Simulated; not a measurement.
NiTe2 (Melonite) under changes of volume

One of the cells (22.795 Å³/atom); the others are scaled copies at fixed shape and fractional positions:

```
Te Ni
1.0
     3.86100    0.00000    0.00000
    -1.93050    3.34372    0.00000
     0.00000    0.00000    5.29700
Te Ni
2 1
Direct
  0.66667 0.33333 0.75000
  0.33333 0.66667 0.25000
  0.00000 0.00000 0.00000
```

- Program: an electronic-structure code
- Functional: LDA
- Potentials or basis: all-electron LAPW, scalar-relativistic
- Cutoff: 271 eV (chosen from the basis error)
- Basis error allowed: 0.002 eV/atom
- k mesh: 8 × 8 × 5
- Occupations: fermi-dirac, width 0.05 eV
- Spin: collinear spin, ferromagnetic start
- Starting moments: [0.0, 0.0, 1.0] μB

| volume (Å³/atom) | energy over the lowest point (meV/atom) | pressure (GPa) | largest force (eV/Å) |
| --- | --- | --- | --- |
| 21.427 | 0.00 | -0.1 | 0.054 |
| 21.883 | 3.09 | -2.0 | 0.101 |
| 22.339 | ? | ? | ? |
| 22.795 | 24.35 | -5.3 | 0.374 |
| 23.251 | 41.36 | -6.6 | 0.494 |
| 23.707 | 61.97 | -7.8 | 0.603 |
| 24.163 | 85.76 | -8.9 | 0.703 |

Task: What does the run at 22.339 Å³/atom give?

Result: Energy over the lowest point 11.41 meV/atom; pressure -3.7 GPa; largest force 0.243 eV/Å.

Worked out: A Birch-Murnaghan fit of order 3 (a polynomial in V^(-2/3)) to the other rows has its minimum at 21.41 Å³/atom, just outside them, with B0 = V·E''(V) = 98 GPa and B' = 4.8 at fixed shape and positions, which overstates the stiffness. It gives 11.41 meV/atom at 22.339 Å³/atom, against the run's 11.41, and -dE/dV = -3.8 GPa, against -3.7.

Energies are extrapolated to zero smearing.

Caveats: the starting moments weren't kept.

Time and hardware: 7 timed runs behind this (LDA single point; inputs of 3 atoms) took 21 to 22 s of wall time each (median 22 s), on 4 threads of Arm Neoverse V1. Launch command: `dft run input.yaml --threads 4 --pin off --max-ram 12288MiB --backend cpu --events-out ev --progress --plain --runs-dir out`. The hosts were shared, and the program was a development build.
